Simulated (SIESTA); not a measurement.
**Li3Sb under changes of volume**

One of the cells (17.522 Å³/atom); the others are scaled copies at fixed shape and fractional positions:

```
Sb Li
1.0
     0.00000    3.27246    3.27246
     3.27246    0.00000    3.27246
     3.27246    3.27246    0.00000
Sb Li
1 3
Direct
  0.00000 0.00000 0.00000
  0.25000 0.25000 0.25000
  0.75000 0.75000 0.75000
  0.50000 0.50000 0.50000
```

The cell comes from a database or a generator and needn't be the stable form of this composition.

| Quantity | Value |
| --- | --- |
| Program | SIESTA 5.4.2 |
| Functional | PBEsol |
| Potentials or basis | PseudoDojo 0.4 standard (PBEsol files) |
| Basis | DZP (energy shift 0.003 Ry; two zetas on semicore shells) |
| Grid cutoff | 800 Ry |
| Energy shift | 0.003 Ry |
| k mesh | 7 × 7 × 7 |
| Occupations | fermi-dirac, width 0.05 eV |
| Spin | no spin polarisation |

```tsv
volume (Å³/atom)	energy over the lowest point (meV/atom)	pressure (GPa)	gap on the mesh (eV)
16.471	?	?	?
16.822	1.36	1.0	0.80
17.172	0.00	0.3	0.79
17.522	0.42	-0.4	0.78
17.873	2.04	-1.1	0.77
18.223	5.00	-1.6	0.76
18.574	9.10	-2.1	0.76
```

Q: What does the run at 16.471 Å³/atom give?

A: Energy over the lowest point 4.41 meV/atom; pressure 1.8 GPa; gap on the mesh 0.81 eV.

Worked out: A Birch-Murnaghan fit of order 3 (a polynomial in V^(-2/3)) to the other rows has its minimum at 17.28 Å³/atom with B0 = V·E''(V) = 35 GPa and B' = 4.9. It gives 4.43 meV/atom at 16.471 Å³/atom, against the run's 4.41, and -dE/dV = 1.9 GPa, against 1.8. A straight line through the other rows of the gap, of slope -0.433 eV per unit of ln V, extrapolates to 0.81 eV, against the run's 0.81.

Energies are extrapolated to zero smearing.

Caveats: spin-orbit coupling is left out, which moves the levels of the heavy elements; an odd mesh through Γ misses points on the zone boundary, where band edges often lie; the basis of atomic orbitals isn't converged, which shifts pressures, moduli and gaps.

Timing: 7 timed runs behind this (PBEsol single point; inputs of 4 atoms) took 69 to 91 s of wall time each (median 83 s), on one thread of Arm Neoverse V1. Launch command of the longest: `siesta Li3Sb.fdf > Li3Sb.out 2>&1`. The hosts were shared with other jobs.
